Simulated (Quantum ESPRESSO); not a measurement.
Crystal: Li2S.

```
S Li
1.0
     0.00000    2.84450    2.84450
     2.84450    0.00000    2.84450
     2.84450    2.84450    0.00000
S Li
1 2
Direct
  0.00000 0.00000 0.00000
  0.75000 0.75000 0.75000
  0.25000 0.25000 0.25000
```

| Property | Result |
| --- | --- |
| Program | Quantum ESPRESSO 7.5 |
| Task | phonons and Raman activities |
| Functional | PBEsol |
| Potentials or basis | GBRV 1.5 PBEsol |
| Cutoff | 612 eV |
| Density cutoff | 4898 eV |
| k mesh | 4 × 4 × 4, shifted |
| Occupations | fermi-dirac, width 0.05 eV |
| Spin | no spin polarisation |
| Mixing beta | 0.5 |
| Most SCF iterations | 120 |
| SCF threshold | 6e-10 Ry |

The cell and the atoms were relaxed first, to 15.07 Å³/atom (a = 3.998 Å, b = 3.998 Å, c = 3.998 Å, α = 60.00°, β = 60.00°, γ = 60.00°), and the response was taken there.

The first run showed a gap, so the response started from a second, tighter run with fixed occupations.

Task: Where do the zone-centre optical modes lie?

Result: T1u at 335 cm⁻¹ (IR); T2g at 385 cm⁻¹ (Raman). Polar modes are given without the macroscopic field (transverse values).

Optical modes at Γ, degenerate ones joined, polar ones without the macroscopic field:
| cm⁻¹ | components | symmetry | active in | IR intensity, summed ((D/Å)²/amu) |
| --- | --- | --- | --- | --- |
| 335 | 3 | T1u | IR | 24.85 |
| 385 | 3 | T2g | Raman | 0.00 |

Non-resonant Raman activities from finite differences of the dielectric tensor, degenerate modes summed:
```
cm⁻¹  modes  symmetry  activity (Å⁴/amu)
 335      3       T1u                0.0
 385      3       T2g               12.5
```

Zone-centre frequencies without and with the macroscopic field along z (cm⁻¹):
```csv
,optical modes in rising order
without,335 335 335 385 385 385
with the field,335 335 385 385 385 459
```

Born effective charge tensors (e):
atom 1, S
```
-1.87  0.00  0.00
 0.00 -1.87  0.00
 0.00  0.00 -1.87
```
atom 2, Li
```
0.93 0.00 0.00
0.00 0.93 0.00
0.00 0.00 0.93
```
atom 3, Li
```
0.93 0.00 0.00
0.00 0.93 0.00
0.00 0.00 0.93
```

Electronic dielectric tensor:
```
3.96 0.00 0.00
0.00 3.96 0.00
0.00 0.00 3.96
```

Caveat: the k mesh is coarse.

The Quantum ESPRESSO run behind this (3 atoms in its input) took 23 min of wall time on one thread of Arm Neoverse V1. The host was shared, so the time is rough.
